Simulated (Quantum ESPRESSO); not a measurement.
# AlAs: dielectric tensor and Born charges under several settings

```
As Al
1.0
     0.00000    2.83040    2.83040
     2.83040    0.00000    2.83040
     2.83040    2.83040    0.00000
As Al
1 1
Direct
  0.75000 0.75000 0.75000
  0.00000 0.00000 0.00000
```

All runs used Quantum ESPRESSO 7.5; potentials PseudoDojo 0.4.1 SR PBEsol standard; given cell; no spin polarisation; cutoff 1143 eV; occupations smeared at first, fixed for the response.

| level | k mesh (s: shifted) | ε∞ (diagonal) | Born charge of atom 1 (e) | sum of the Born charges (e) |
| --- | --- | --- | --- | --- |
| PBEsol | 6 × 6 × 6 | ? | ? | ? |
| PBEsol | 8 × 8 × 8 | 10.00 | -2.19 | -0.08 |
| PBEsol | 10 × 10 × 10 | 9.62 | -2.14 | -0.02 |

Problem. What stands in the row left open?

Solution. ε∞ 11.31; Born charge of atom 1 -2.39 e; sum of the Born charges -0.34 e.

Caveats: on a mesh that holds Γ this program's dielectric tensor can be off by some percent beyond the error of the mesh.

For the row left open. Caveat: the mesh is thin for the dielectric tensor, Born charges and intensities, which usually come out too large; on a mesh that holds Γ this program's dielectric tensor can be off by some percent beyond the error of the mesh; the Born charges break their sum rule by 0.34 e, a sign of too thin a mesh.

Run times: 3 timed runs behind this (inputs of 2 atoms) needed 7.1 to 18 min of wall time each, on one thread of Intel Xeon at 2.5 GHz (Skylake/Cascade Lake). The hosts were shared with other jobs.
